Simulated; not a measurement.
Trial inputs on SnAs

All trials start from this input:

```yaml
crystal:
  lattice:
    - [0.0, 2.8405, 2.8405]
    - [2.8405, 0.0, 2.8405]
    - [2.8405, 2.8405, 0.0]
  atoms:
    - { symbol: Sn, position: [0.0, 0.0, 0.0] }
    - { symbol: As, position: [0.5, 0.5, 0.5] }
basis:
  ecutwfc: 420
kpoints:
  mp_grid: { grid: [4, 4, 4] }
hamiltonian:
  xc: pbe
scf:
  occupations: { method: gaussian, width: 0.1 }
output:
  forces: true
  stress: true
  eigenvalues: true
```

Command:

```bash
dft run input.yaml --threads 1 --pin off --max-ram 1331MiB --backend cpu --events-out ev --progress --plain --runs-dir out
```

The run converges in 6 SCF iterations on 8 irreducible k-points: pressure 4.31 GPa, no gap.

The inputs are trials, many of them unsound on purpose. Their numbers show the effect of the settings and aren't properties of the material. Each trial's input is given as a difference from the reference's; energies are extrapolated to zero smearing where there is one, and pressure is positive in compression. Charged cells sit in a uniform background, and their pressures hang on that convention.

Problem. Trial 1:

```diff
 crystal:
   atoms:
-    - { symbol: As, position: [0.5, 0.5, 0.5] }
+    - { symbol: As, position: [0.5, 0.5, 0.5], spin: 3.0 }
 scf:
-  occupations: { method: gaussian, width: 0.1 }
+  occupations: { method: fermi_dirac, width: "0.01 Ry" }
+  lower_state_search: "off"
+  max_iter: 300
 output:
+  populations: true
+magnetization:
+  spin_polarized: true
+  magnetic_field: 1
```

What does the program give?

Solution. The run converges in 20 SCF iterations on 8 irreducible k-points: pressure 4.34 GPa, no gap, cell moment 0.00 μB (in the typed magnetic field). It warns that the starting moments were lost.

Problem. Trial 2:

```diff
 basis:
-  ecutwfc: 420
+  ecutwfc: "38 Ry"
 kpoints:
-  mp_grid: { grid: [4, 4, 4] }
+  mp_grid: { grid: [2, 2, 2] }
 hamiltonian:
+  dispersion: d3bj
 scf:
+  n_extra_bands: 2.5
+  mixing: { beta: 0.098 }
+  max_iter: 50
+accuracy: low
```

What happens?

Solution. The program refuses the input:

```text
Error: YAML parse error: error: line 18 column 18: invalid u64
```

Next try, with these keys changed back:

```diff
 scf:
-  n_extra_bands: 2.5
```

The run converges in 8 SCF iterations on 3 irreducible k-points: pressure 10.60 GPa, no gap.

Problem. Trial 3 (atoms moved):

```diff
 crystal:
   atoms:
-    - { symbol: Sn, position: [0.0, 0.0, 0.0] }
-    - { symbol: As, position: [0.5, 0.5, 0.5] }
+    - { symbol: Sn, position: [0.0003059603, 0.0046265045, 0.0086245564] }
+    - { symbol: As, position: [0.4917843944, 0.4935949752, 0.4879822054] }
+total_charge: -0.5
 kpoints:
-  mp_grid: { grid: [4, 4, 4] }
+  mp_grid: { kspacing: 0.74 }
+  band_path: { path: [[0, 0, 0], [0.5, 0, 0], [0.5, 0.5, 0.5]], npoints: 8 }
 scf:
+  max_iter: 80
+  convergence: { dr2_threshold: "1e-5 eV" }
```

What does the program give?

Solution. The run converges in 6 SCF iterations on 14 irreducible k-points: pressure 4.90 GPa (with the neutralising background of the charged cell), largest force 0.176 eV/Å, no gap. It warns that the SCF threshold is loose for the forces; that not every printed level is settled; that the SCF threshold is loose for the stress.

Problem. Trial 4:

```diff
 basis:
-  ecutwfc: 420
+  ecutwfc: 370
 scf:
+  lower_state_search: "off"
+  eigensolver: { real_solve: false }
+  max_iter: 96
```

What happens?

Solution. The run converges in 6 SCF iterations on 8 irreducible k-points: energy 1.58 meV per atom above the reference, pressure 4.34 GPa, no gap. It warns that the cutoff lies under the recommended one, 420 eV for these potentials.

Problem. Trial 5 (volume scaled):

```diff
 crystal:
   lattice:
-    - [0.0, 2.8405, 2.8405]
-    - [2.8405, 0.0, 2.8405]
-    - [2.8405, 2.8405, 0.0]
+    - [0.0, 2.618074783, 2.618074783]
+    - [2.618074783, 0.0, 2.618074783]
+    - [2.618074783, 2.618074783, 0.0]
   atoms:
-    - { symbol: Sn, position: [0.0, 0.0, 0.0] }
+    - { symbol: Sn, position: [0.0, 0.0, 0.0], spin: 0.5 }
 scf:
+  lower_state_search: "off"
 output:
+  populations: true
+magnetization:
+  spin_polarized: true
```

What happens?

Solution. The run converges in 14 SCF iterations on 8 irreducible k-points: energy 581 meV per atom above the reference, pressure 39.39 GPa, no gap, cell moment 0.00 μB. It warns that the starting moments were lost.

Problem. Trial 6:

```diff
 crystal:
+  symmetry: { detect: true }
+total_charge: 0.1
 basis:
-  ecutwfc: 420
+  ecutrho_ratio: 5
```

How does this run end?

Solution. The run converges in 6 SCF iterations on 8 irreducible k-points: pressure 4.89 GPa (with the neutralising background of the charged cell), no gap.

Wall-clock times with 2 atoms in the input, where recorded: PBE+D3(BJ) single point, 2 s; PBE single point (6 runs), 1.9 to 7.2 s each. They ran on one thread (processor not recorded). This isn't a like-for-like benchmark. The program was a development build.
